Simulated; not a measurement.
# MgTe (P1): convergence with xc grid

Aim: find how far xc grid must go before the results for MgTe settle, at LDA. This setting moves, with any that are tied to it; all else stays.

All numbers are computed with an electronic-structure code; they aren't measurements. Logs are shortened: lines on timing, memory, paths and dates and some standing lists are left out, and cuts for length are marked.

**1. The cell of the first run**

The typed cell holds 2 atoms: a = 4.571 Å, b = 4.571 Å, c = 4.571 Å, α = 60.00°, β = 60.00°, γ = 60.00°.

The cell comes from a database or a generator and needn't be the stable form of this composition.

The cell isn't the ideal one: atoms moved at random, drawn with an rms of 0.02 Å.

**2. With xc grid 1**

Contents of input.yaml:

```yaml
crystal:
  lattice:
    - [0.0, 3.2319988239, 3.2319988239]
    - [3.2319988239, 0.0, 3.2319988239]
    - [3.2319988239, 3.2319988239, 0.0]
  atoms:
    - { symbol: Te, position: [0.253091, 0.249434, 0.247125] }
    - { symbol: Mg, position: [-0.004672, 0.006024, 0.001228] }
kpoints:
  mp_grid: { grid: [4, 4, 4] }
scf:
  occupations: { method: fermi_dirac, width: 0.05 }
hamiltonian:
  xc: lda
  pseudopotentials: { kind: all_electron, lapw: { basis_error: 0.001 } }
output:
  forces: true
  stress: true
  eigenvalues: true
basis:
  xc_grid: 1
```

Potentials or basis: all-electron LAPW, scalar-relativistic.

On the command line:

```sh
dft run input.yaml --threads 1 --pin off --max-ram 3072MiB --backend cpu --events-out ev --progress --plain --runs-dir out
```

Output:

```text
Warning: RAYON_NUM_THREADS=1 ignored (pool sized by the plan → 1); use --threads N
LAPW: plane waves up to 7.339 Å⁻¹, error target 1.0e-3 eV per atom; small_component_spin mean_spin; Mg in spheres of 1.266 Å, 10 of its electrons in bands, Dirac shells []; Te in spheres of 1.504 Å, 24 of its electrons in bands, Dirac shells [] (how accurate: hamiltonian.pseudopotentials.lapw.basis_error, Limitations)
Engine: dft, x86_64-unknown-linux-gnu
Pseudopotentials: kind: all_electron
Pseudopotential: Te, LAPW, valence charge 24, lapw/all_electron/scalar/gaussian/Te, Koelling and Harmon's equation, gaussian nucleus
Pseudopotential: Mg, LAPW, valence charge 10, lapw/all_electron/scalar/gaussian/Mg, Koelling and Harmon's equation, gaussian nucleus
Functional definition: SPW92
  exchange = slater_x
  correlation = pw_c
Crystal: 2 atoms, lattice volume = 67.522 Å³
Basis set: ecut = 205.19148340455124 eV, 459 PW (Γ), exchange–correlation at level 1
Bands: 21, of which v1, the nominal top of the filled ones, is band 17 counted from 1 (16 counted from 0)
Symmetry: 1 space group operations
Space group: P1 (ITA 1), of the structure as read, at distance tolerance 4.1e-5 Å
k-points: 36 of 64 (time reversal used)
Non-local potential: Te, projectors of the file, none
Non-local potential: Mg, projectors of the file, none
Initial density: superposition of atomic densities (chi_scale 0.1, normalization cell, long waves kept (reshape's long-wave potential 0.00 eV rms))
Initial wavefunctions: plane waves of lowest kinetic energy (no species holds an atomic orbital)
Functional: x = slater, c = lda
iter 1 solved again at ethr=2.13e-3 eV; its pass at ethr=1.00e-1 eV (dr2=7.25e-1 eV) is discarded
SCF iter   1: F=—  HF=-190162.903657 eV  |F-HF|=—  |Δ(HF+E_count)|=         —  Δρ=2.22e-2  dr2=7.25e-1  ethr=2.13e-3  ⟨swp⟩=2.0  Hψ=5003  notcnv=0
preconditioner: auto → none  [insulator: Δε(μ)=2.584 eV  Ē_g=9.405 eV  σ=0.050 eV  W_gap=1.00  n_scr=14 (ndim 8)  ℏωp=12.8 eV  f_vac=0.112  D(μ)=0.00/eV (n_scr^D=0)  ε∞_Penn≈2.8]
iter 2 solved again at ethr=9.80e-5 eV; its pass at ethr=2.13e-3 eV (dr2=3.33e-2 eV) is discarded
SCF iter   2: F=—  HF=-190162.669575 eV  |F-HF|=—  |Δ(HF+E_count)|=   2.34e-1  Δρ=7.01e-3  dr2=3.33e-2  ethr=9.80e-5  ⟨swp⟩=2.1  Hψ=3909  notcnv=0
SCF iter   3: F=—  HF=-190162.659744 eV  |F-HF|=—  |Δ(HF+E_count)|=   9.83e-3  Δρ=2.86e-3  dr2=7.07e-3  ethr=9.80e-5  ⟨swp⟩=2.0  Hψ=2160  notcnv=0
SCF iter   4: F=—  HF=-190162.658921 eV  |F-HF|=—  |Δ(HF+E_count)|=   8.23e-4  Δρ=4.43e-4  dr2=8.99e-5  ethr=2.08e-5  ⟨swp⟩=2.0  Hψ=2160  notcnv=0
SCF iter   5: F=—  HF=-190162.658916 eV  |F-HF|=—  |Δ(HF+E_count)|=   4.32e-6  Δρ=4.99e-5  dr2=1.09e-6  ethr=2.64e-7  ⟨swp⟩=2.0  Hψ=2160  notcnv=0
SCF iter   6: F=—  HF=-190162.658917 eV  |F-HF|=—  |Δ(HF+E_count)|=   7.24e-7  Δρ=7.83e-6  dr2=2.65e-8  ethr=3.19e-9  ⟨swp⟩=3.0  Hψ=2262  notcnv=0
SCF iter   7: F=-190162.658917 eV  HF=-190162.658917 eV  |F-HF|=5.82e-10  |Δ(HF+E_count)|=   2.12e-8  Δρ=1.30e-6  dr2=8.10e-10  ethr=7.80e-11  ⟨swp⟩=3.0  Hψ=2251  notcnv=0
SCF 1 converged in 7 iterations: F = -190162.658917 eV  dr2 = 8.10e-10
SCF converged after 7 iterations
Free energy (F): -190162.658917 eV
Harris-Foulkes:  -190162.658917 eV  (|F-HF|=5.82e-10)
Internal energy: -190162.658917 eV  (E = F + TS)
E sigma→0 (E₀):  -190162.658917 eV
Fermi energy:    6.114677 eV
--- Per-component energies (eV) ---
  E_band       = -1566.824029
  E_kinetic    = 200473.016616
  E_xc         = -5061.706188
  E_electrostatic = -385573.969344  (all electrons and nuclei)
  E_smearing   = -0.000000  (= −TS)
  E_closure    = 0.000000  (closes the sum)
  E_atoms      = -190155.456271  (free atoms, spherical and without spin; not in F)
  Σ components = -190162.658917   (vs F -190162.658917, Δ=0.00e0)
  Basis errors (estimates in eV, not in F): energy 4.3e-4 per atom: plane waves 3.9e-4 (2.3e-4 summed), levels above the bands 6.3e-52, relativity 1.7e-9, radial functions 3.3e-5, core shells 6.5e-10; eigenvalues (radial functions only) 1.7e-6; not estimated: angular momenta, meshes, grids; target (lapw.basis_error) 1.0e-3; muffin-tin radii Mg 1.266 Å, Te 1.504 Å
--- Forces (eV/Å), atoms counted from 1 ---
  atom   1  Te     0.13628685    -0.04813889    -0.01976598
  atom   2  Mg    -0.13628687     0.04813904     0.01976608
  max |Σ_I F_I| component: 1.48e-7 eV/Å
--- Stress (GPa, compression-positive) ---
       -1.421358      -0.050908      -0.128150
       -0.050908      -1.406593       0.364833
       -0.128150       0.364833      -1.404828
  P = ⅓ Tr σ = -1.4109 GPa (-14.109 kbar)
--- Band table (eV; the first three rows and the last of 36) ---
  k-point 0: bands = ["-152.1639", "-102.3841", "-102.3825", "-102.3811", "-69.4157", "-36.8346", "-36.8333", "-36.8316", "-29.9924", "-29.9905", "-29.9880", "-29.9815", "-29.9810", "-5.2801", "4.9478", "4.9969", "5.0354", "7.1667", "10.3734", "10.3850", "10.4028"]
  k-point 1: bands = ["-152.1639", "-102.3841", "-102.3825", "-102.3811", "-69.4157", "-36.8347", "-36.8333", "-36.8316", "-29.9922", "-29.9905", "-29.9880", "-29.9815", "-29.9809", "-5.0154", "2.9955", "4.7245", "4.7910", "8.2555", "10.6704", "10.7445", "10.9455"]
  k-point 2: bands = ["-152.1639", "-102.3841", "-102.3825", "-102.3811", "-69.4157", "-36.8347", "-36.8334", "-36.8316", "-29.9921", "-29.9906", "-29.9879", "-29.9815", "-29.9808", "-4.7024", "1.7613", "4.5338", "4.6010", "8.0313", "10.3943", "10.4813", "12.1338"]
  k-point 35: bands = ["-152.1639", "-102.3841", "-102.3825", "-102.3811", "-69.4157", "-36.8347", "-36.8334", "-36.8316", "-29.9923", "-29.9904", "-29.9878", "-29.9814", "-29.9810", "-4.6984", "1.7293", "4.5456", "4.6143", "8.0487", "10.4079", "10.5005", "12.1390"]
```

It took 21 s on 1 thread of Intel Xeon at 2.50GHz (Skylake/Cascade Lake), shared host; peak memory 0.3 GiB.

What came out:

- Free energy: -190162.6589 eV
- Pressure: -1.4 GPa
- Largest force: 0.146 eV/Å
- Band gap on the k mesh: 2.13 eV, direct

**3. With xc grid 2**

Changes to input.yaml since step 2:

```diff
@@ -20,2 +20,2 @@
 basis:
-  xc_grid: 1
+  xc_grid: 2
```

Potentials or basis: all-electron LAPW, scalar-relativistic.

On the command line:

```sh
dft run input.yaml --threads 1 --pin off --max-ram 3072MiB --backend cpu --events-out ev --progress --plain --runs-dir out
```

It took 23 s on 1 thread of Intel Xeon at 2.50GHz (Skylake/Cascade Lake), shared host; peak memory 0.3 GiB.

Results:

| Item | Value |
| --- | --- |
| Free energy | -190162.6589 eV |
| Pressure | -1.4 GPa |
| Largest force | 0.146 eV/Å |
| Band gap on the k mesh | 2.13 eV, direct |

**4. With xc grid 3**

Changes to input.yaml since step 3:

```diff
@@ -20,2 +20,2 @@
 basis:
-  xc_grid: 2
+  xc_grid: 3
```

On the command line:

```sh
dft run input.yaml --threads 1 --pin off --max-ram 3072MiB --backend cpu --events-out ev --progress --plain --runs-dir out
```

Run time: 24 s. Hardware: 1 thread of Intel Xeon at 2.50GHz (Skylake/Cascade Lake), shared host; peak memory 0.3 GiB.

Results (log left out):

| Property | Result |
| --- | --- |
| Free energy | -190162.6589 eV |
| Pressure | -1.4 GPa |
| Largest force | 0.146 eV/Å |
| Band gap on the k mesh | 2.13 eV, direct |

**5. With xc grid 4**

Changes to input.yaml since step 4:

```diff
@@ -20,2 +20,2 @@
 basis:
-  xc_grid: 3
+  xc_grid: 4
```

On the command line:

```sh
dft run input.yaml --threads 1 --pin off --max-ram 3072MiB --backend cpu --events-out ev --progress --plain --runs-dir out
```

Wall time 26 s (1 thread of Intel Xeon at 2.50GHz (Skylake/Cascade Lake), shared host); peak memory 0.3 GiB.

It converged, with:

| Property | Result |
| --- | --- |
| Free energy | -190162.6589 eV |
| Pressure | -1.4 GPa |
| Largest force | 0.146 eV/Å |
| Band gap on the k mesh | 2.13 eV, direct |

**6. Result**

| xc grid | energy less the tightest run, at zero smearing (meV/atom) | SCF cycles | CPU time (s) | peak memory (GiB) |
| --- | --- | --- | --- | --- |
| 1 | 0.00 | 7 | 21 | 0.3 |
| 2 | 0.00 | 7 | 23 | 0.3 |
| 3 | 0.00 | 7 | 24 | 0.3 |
| 4 | 0.00 | 7 | 26 | 0.3 |

Against the tightest run, the energy stays within 1 meV/atom from 1 on. The tightest run that finished is the yardstick and may itself not be fully converged.

Caveats: all runs use coarse meshes; spin-orbit coupling is left out, which moves the levels of the heavy elements.
